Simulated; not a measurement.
**WO₃ at a changed volume: Field gradients at the nuclei**

The cell is a structure deposited in the COD, relaxed with PBE at fixed cell and then changed (volume scaled by 1.02, ions relaxed).

Space group P4/ncc:1 (No. 130); a = 5.3235, c = 7.9147 Å.

| site | Wyckoff | site symmetry | x | y | z |
| --- | --- | --- | --- | --- | --- |
| W | 4c | 4.. | 0.5000 | 0.0000 | 0.2823 |
| O5 | 8f | ..2 | 0.2242 | 0.7758 | 0.2500 |
| O13 | 4c | 4.. | 0.5000 | 0.0000 | 0.0044 |

One atom of each set is listed.

The numbers come from a DFT calculation (PBE, plane waves and PAW, scalar-relativistic, 420 eV cutoff, Γ-centred 5×5×3 k-points, Fermi–Dirac smearing 0.02 eV).

Conventions: |V_zz| ≥ |V_yy| ≥ |V_xx|, η = (V_xx − V_yy)/V_zz, C_Q = eQV_zz/h.

¹⁷O: I = 5/2, Q = -25.58 mb. Q values from Pyykkö, Mol. Phys. 116, 1328 (2018).

```json
{"site": "W", "atoms": "4", "first shell": "6 O at 1.76–2.20 Å", "V_zz (10²¹ V/m²)": "17.65", "η": "0.00", "C_Q (MHz)": "–"}
{"site": "O5", "atoms": "8", "first shell": "2 W at 1.91 Å, angle 168°", "V_zz (10²¹ V/m²)": "4.80", "η": "0.36", "C_Q (MHz)": "-2.97"}
{"site": "O13", "atoms": "4", "first shell": "2 W at 1.76–2.20 Å, angle 180°", "V_zz (10²¹ V/m²)": "1.81", "η": "0.00", "C_Q (MHz)": "-1.12"}
```

An axis of threefold or higher order runs through W and O13, so V_zz lies along it and η is zero. At O5 V_zz points along the line of its two bonds (within 12°).

W has no stable isotope with a ground-state quadrupole moment in the table, so no C_Q is given.

Without spin–orbit coupling the gradients at and beside W can be off by some per cent, at some sites by more.

Run time: the run behind this (16 atoms in its input) needed 27 s on 4 threads of Intel Xeon Platinum 8259CL (Skylake/Cascade Lake), with a peak memory of 0.87 GiB. Launch command: `dft run input.yaml --threads 4 --pin off --max-ram 8192MiB --backend cpu --events-out ev --progress --plain --runs-dir out`. The host was shared, and the program was a development build.
